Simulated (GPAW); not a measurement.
# TiAl: relaxation of cell and atoms with PBEsol

TiAl:

```
Ti Al
1.0
     2.86726    0.00000    0.00000
    -1.43363    2.48312    0.00000
     0.00000    0.00000    4.67808
Ti Al
1 1
Direct
  0.00000 0.00000 0.00000
  0.33333 0.66667 0.50000
```

The cell comes from a database or a generator and needn't be the stable form of this composition.

- Program: GPAW 26.7.0
- Task: relaxation of cell and atoms
- Functional: PBEsol
- Potentials or basis: PAW data sets generated in the run's folder for this functional
- Cutoff: 600 eV
- Basis: pw
- k mesh: 9 × 9 × 5
- Occupations: fermi-dirac, width 0.05 eV
- Spin: no spin polarisation
- Target pressure: 30 GPa
- Maxiter: 150
- Optimizer: BFGS
- Fmax: 0.02 eV/Å
- Max steps: 60
- Target pressure: 30 GPa
- Convergence: density=1e-05 forces=0.0001

The relaxed volume is 13.40 Å³/atom and the relaxed cell is a = 2.647 Å, b = 2.647 Å, c = 4.417 Å, α = 90.00°, β = 90.00°, γ = 120.00°. The space group after relaxing (to 0.05 Å) is P-6m2 (No. 187). The energy change on relaxing (the enthalpy is what falls) is +226.9 meV/atom, the ionic steps are 6 and the pressure after relaxing is 30.0 GPa. The band gap on the k mesh is none (metal or under the smearing width).

Stress tensor (GPa, compression positive):
```
30.15  0.00  0.00
 0.00 30.15  0.00
 0.00  0.00 29.80
```

The path:
| step | energy change (eV) | largest force (eV/Å) | pressure (GPa) | volume (Å³) |
| --- | --- | --- | --- | --- |
| 1 | 0.0000 | 0.0000 | -3.05 | 33.31 |
| 2 | 0.0206 | 0.0000 | 5.56 | 30.94 |
| 3 | 0.5624 | 0.0000 | 34.58 | 26.32 |
| 4 | 0.4431 | 0.0000 | 29.67 | 26.89 |
| 5 | 0.4421 | 0.0000 | 29.63 | 26.89 |
| 6 | 0.4538 | 0.0000 | 30.03 | 26.81 |

Final structure:
```cif
data_structure
_symmetry_space_group_name_H-M 'P 1'
_symmetry_Int_Tables_number 1
_cell_length_a 2.6472
_cell_length_b 2.6472
_cell_length_c 4.4173
_cell_angle_alpha 90.000
_cell_angle_beta 90.000
_cell_angle_gamma 120.000
_cell_volume 26.81
loop_
_atom_site_label
_atom_site_type_symbol
_atom_site_fract_x
_atom_site_fract_y
_atom_site_fract_z
_atom_site_occupancy
Ti1 Ti 0.00000 0.00000 0.00000 1
Al1 Al 0.33333 0.66667 0.50000 1
```

Levels at points of the mesh, in eV from the Fermi level:
```csv
k point,band 4,band 5,band 6,band 7,band 8,band 9,band 10,band 11
"(0.00, 0.00, 0.00)",-31.56,-10.14,-2.66,-2.16,1.50,1.50,3.58,3.58
```

Wall time 67 s on 1 thread of Intel(R) Xeon(R) Platinum 8259CL CPU @ 2.50GHz (Skylake/Cascade Lake), on a shared host, peak memory 0.2 GiB.

Caveat: the real-space grid changes only in steps as the cell moves; the volume moved by over 15 % at a fixed basis, so the end points are rough.
